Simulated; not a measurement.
Crystal: AlPt.

```
CELL_PARAMETERS angstrom
3.09155 0.00000 0.00000
0.00000 3.09155 0.00000
0.00000 0.00000 3.09155
ATOMIC_POSITIONS crystal
Pt 0.50000 0.50000 0.50000
Al 0.00000 0.00000 0.00000
```

Measurements of this composition are mostly on another form, of space group No. 198.

Program: an electronic-structure code. Alike in all runs: task band structure; potentials or basis all-electron LAPW, scalar-relativistic; no spin polarisation; cell as given; k mesh 9 × 9 × 9; smearing fermi-dirac 0.05 eV; basis error allowed 0.001 eV/atom.

**Question.** Order these runs on this cell by their pressure, lowest first.
A. level LDA; cutoff (eV) 230
B. level r2SCAN; cutoff (eV) 229
C. level BLYP; cutoff (eV) 229

**Answer.** A (-9.8 GPa), B (-4.6 GPa), C (6.9 GPa).

Not every run made on this cell is shown here.

Cost: 3 timed runs behind this (inputs of 2 atoms) took 13 to 16 s of wall time each, on one thread of Arm Neoverse V1. The hosts were shared with other jobs. The program was a development build.
